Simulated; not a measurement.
## LuAl3 under changes of volume

One of the cells (18.109 Å³/atom); the others are scaled copies at fixed shape and fractional positions:

```
Lu Al
1.0
     4.16854    0.00000    0.00000
     0.00000    4.16854    0.00000
     0.00000    0.00000    4.16854
Lu Al
1 3
Direct
  0.00000 0.00000 0.00000
  0.50000 0.00000 0.50000
  0.50000 0.50000 0.00000
  0.00000 0.50000 0.50000
```

The cell comes from a database or a generator and needn't be the stable form of this composition.

| Item | Value |
| --- | --- |
| Program | unnamed code |
| Functional | PBEsol |
| Potentials or basis | built-in PAW |
| Cutoff | 420 eV (not typed: the program's choice for these potentials) |
| k mesh | 7 × 7 × 7 |
| Occupations | fermi-dirac, width 0.05 eV |
| Spin | no spin polarisation |

```csv
volume (Å³/atom),energy over the lowest point (meV/atom),pressure (GPa)
17.022,9.42,4.2
17.385,?,?
17.747,0.00,0.2
18.109,1.66,-1.5
18.471,6.95,-3.0
18.833,15.46,-4.4
19.195,26.85,-5.6
```

Task: What does the run at 17.385 Å³/atom give?

Result: Energy over the lowest point 2.44 meV/atom; pressure 2.1 GPa.

Worked out: A Birch-Murnaghan fit of order 3 (a polynomial in V^(-2/3)) to the other rows has its minimum at 17.77 Å³/atom with B0 = V·E''(V) = 88 GPa and B' = 4.7. It gives 2.41 meV/atom at 17.385 Å³/atom, against the run's 2.44, and -dE/dV = 2.0 GPa, against 2.1.

Energies are extrapolated to zero smearing.

Caveats: the PAW data sets come from PBE, with cores solved anew for the run's functional, which leaves a small shift of forces and pressure.

Cost: 7 timed runs behind this (PBEsol single point; inputs of 4 atoms) took 1.7 to 2.7 s of wall time each (median 1.9 s), on one thread of Intel Xeon at 2.3 GHz. Launch command: `dft run input.yaml --threads 1 --pin off --max-ram 3584MiB --backend cpu --events-out ev --progress --plain --runs-dir out`. The hosts were shared, and the program was a development build.
